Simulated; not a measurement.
Input and command of a plane-wave DFT calculation:

```yaml
crystal:
  lattice:
    - [3.37034897, 0.0, 0.0]
    - [0.0, 3.37034897, 0.0]
    - [0.0, 0.0, 3.37034897]
  atoms:
    - { symbol: Sc, position: [0.5, 0.5, 0.5] }
    - { symbol: Al, position: [0.0, 0.0, 0.0] }
basis:
  ecutwfc: 420
kpoints:
  mp_grid: { grid: [6, 6, 6] }
hamiltonian:
  xc: pbe
scf:
  occupations: { method: gaussian, width: 0.1 }
output:
  forces: true
  stress: true
  eigenvalues: true
```

```bash
dft run input.yaml --threads 2 --pin off --max-ram 5120MiB --backend cpu --events-out ev --progress --plain --runs-dir out
```

Processor: Arm Neoverse V2, 2 threads, on a host shared with other jobs.

Q: Estimate time, memory and problem size.

A: About 0.36 s on 2 threads of Arm Neoverse V2 (shared host), peak memory 0.27 GiB. It solves 11 bands at 20 k points (the mesh reduced by the symmetry that the task leaves, which can be less than the crystal's) with about 739 plane waves, in 6 SCF iterations.
